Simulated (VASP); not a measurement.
**TiS2: equation of state with PBEsol**

The system is TiS2.

```
CELL_PARAMETERS angstrom
3.41200 0.00000 0.00000
-1.70600 2.95488 0.00000
0.00000 0.00000 5.69500
ATOMIC_POSITIONS crystal
Ti 0.00000 0.00000 0.00000
S 0.66667 0.33333 0.75000
S 0.33333 0.66667 0.25000
```

- Program: VASP 6.6.1
- Task: equation of state
- Functional: PBEsol
- Potentials or basis: VASP PAW PBE potentials, release 64 (Ti_sv, S)
- Cutoff: 520 eV
- k mesh: 9 × 9 × 5
- Occupations: fermi-dirac, width 0.05 eV
- Spin: no spin polarisation

```json
{
 "Equilibrium volume": "18.46 Å³/atom",
 "Bulk modulus at fixed shape and positions": "104 GPa",
 "Pressure derivative of the bulk modulus": "4.0"
}
```

Energy against volume, from the lowest point:
```csv
volume (Å³/atom),energy (meV/atom)
17.991,3.89
18.374,0.00
18.756,1.38
19.139,7.51
19.522,17.92
19.905,32.20
20.287,49.96
```

All runs of the series together: 4.6 min on 1 thread of AMD EPYC 9R14 (Zen 4), with other jobs on the host.

Caveat: the cell was scaled at fixed shape and fractional positions, which overstates the stiffness of a crystal with free parameters, most of all of layers and chains; the PAW data sets were made with another functional, which shifts forces and pressure a little.
